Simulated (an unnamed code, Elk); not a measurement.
## CuAu: density and ELF between two neighbours

```
Cu Au
1.0
     2.80000    0.00000    0.00000
     0.00000    2.80000    0.00000
     0.00000    0.00000    3.67000
Cu Au
1 1
Direct
  0.50000 0.50000 0.50000
  0.00000 0.00000 0.00000
```

Atom numbers follow the list: Cu1, Au2.

The geometry is COD entry 9004223, unchecked; take it as a test cell.

No spin–orbit coupling, which matters for the heavy atoms here.

These are results of DFT, PBE, all-electron APW+lo, Dirac cores, scalar-relativistic bands (Elk 11.2.3 with local patches), not measurements.

The runs use a Γ-centred 10×10×8 k mesh, Fermi–Dirac smearing of 0.0272 eV, R·Kmax = 8 on the mean sphere radius, lmax = 10, no spin polarisation; the unnamed code's LAPW agrees with Elk's plain run of this crystal in finding no gap (where the two part, Elk's levels and gaps are left out).

The line runs from the nucleus of Cu1 to its nearest neighbour, Au2 or a periodic image of it, 2.699 Å away.

Sphere radii: Cu 2.09, Au 2.44 bohr.

The ELF can kink where the line crosses a sphere's surface.

Q: Where is the density lowest on the line, and how low?

A: 0.29 e/Å³, about 1.24 Å from Cu1, where the ELF is 0.20.

The profile (rows next to the minimum left out):

| x (Å) | density (e/Å³) | ELF |
| --- | --- | --- |
| 0.092 | 719 | 0.81 |
| 0.275 | 42.7 | 0.60 |
| 0.458 | 11.4 | 0.71 |
| 0.641 | 2.54 | 0.40 |
| 0.824 | 0.769 | 0.18 |
| 1.739 | 0.967 | 0.36 |
| 1.922 | 2.48 | 0.52 |
| 2.105 | 7.26 | 0.64 |
| 2.288 | 22.4 | 0.35 |
| 2.471 | 238 | 0.71 |

Wall times with 2 atoms in the input: unnamed code, 2 min on one thread (processor not recorded). The times give a sense of scale. Some hosts were shared, and the unnamed code was a development build.
